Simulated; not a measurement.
**Notes on a calculation: LaSF**

**The experiment.** The Crystallography Open Database holds a cell as deposited of tetragonal LaSF (space group P4/nmm), temperature not stated (2001): a, c = 4.040, 6.970 Å, 18.96 Å³/atom.

The computed numbers are results of r²SCAN, scalar-relativistic (no spin polarisation) in a plane-wave PAW code at 500 eV, 6×6×4 k-mesh, Gaussian smearing of 0.05 eV. The datasets are the program's generated set soft_2.

The chain of runs began from a cell as deposited in COD, expanded in volume.

Starting cell, 1 % over the database's volume:

```
La S F
1.0
     4.05322    0.00000    0.00000
     0.00000    4.05322    0.00000
     0.00000    0.00000    6.99286
La S F
2 2 2
Direct
  0.50000 0.00000 0.23050
  0.00000 0.50000 0.76950
  0.50000 0.00000 0.64800
  0.00000 0.50000 0.35200
  0.00000 0.00000 0.00000
  0.50000 0.50000 0.00000
```

The steps in volume:

```tsv
run	level	k-mesh	kind	V (Å³/atom)	P (GPa)	E − E(final) (meV/atom)	gap on the mesh (eV)
1	PBE, 420 eV	6×6×4	cell and atoms relaxed	19.28	-0.1	–	1.49
2	r²SCAN	6×6×4	shape and atoms relaxed, volume fixed	19.28	-0.9	0.5	1.89
3	r²SCAN	6×6×4	shape and atoms relaxed, volume fixed	19.16	-0.3	0.1	1.88
4	r²SCAN	6×6×4	shape and atoms relaxed, volume fixed	19.10	0.0	0.0	1.87
```

Cell and atoms are those of this level's equilibrium.

The final structure (symmetry read at 0.01 Å). The structure is tetragonal, space group P4/nmm (No. 129). Conventional cell: a = 4.054 Å, b = 4.054 Å, c = 6.974 Å, α = 90.00°, β = 90.00°, γ = 90.00°. La (site symmetry 4mm) is surrounded by 4 F at 2.58 Å and 1 S at 2.94 Å. S (site symmetry 4mm) is surrounded by 5 La at 2.94 to 2.98 Å and 4 F at 3.16 Å. F (site symmetry -4m2) has 4 La at 2.58 Å and 4 F at 2.87 Å as nearest neighbours. (Neighbours are counted to 15 % beyond the shortest distance.)

- At the final geometry the gap, band path included, is 1.87 eV.
- The equation of state gives B0 = 99 GPa and B0′ = 4.4.
- The elastic tensor is positive definite (smallest eigenvalue 49 GPa).
- Against the elements' standard states, run alike and uncorrected, the formation energy is -3.46 eV/atom.
- The runs in the table took roughly 4 core-minutes.

**Why it comes out so.**

Formal charges La³⁺, S²⁻, F⁻ balance and leave closed shells on every ion, so a band insulator is expected, and the gap is 1.87 eV.

Within 0.6 eV of the edges the projected states are 83 % S 3p at the top of the valence band and 74 % La 5d at the bottom of the conduction band. Crossing the gap moves an electron from the anion's filled p shell to the metal's empty orbitals, as in polar semiconductors.

**Against experiment.** r²SCAN gives 4.054, 6.974 Å and 19.10 Å³/atom, +0.8 % in volume (+0.2 % in length) from the database's cell. The static lattice lacks zero-point motion and thermal expansion, roughly 0.7 to 1.7 % in volume at 300 K (room temperature assumed) by Grüneisen's rule, γ·3k_BT/(B0·V0) with γ of 1 to 2.5, so this level's own overestimate is larger than the figure, nearer 1.4 to 2.4 %.

Semilocal functionals underestimate band gaps, commonly by a third or more. These numbers lack spin–orbit coupling.

Hardware used for the timed run behind this: 4 threads of Arm Neoverse V1. The host was shared, and the program was a development build.
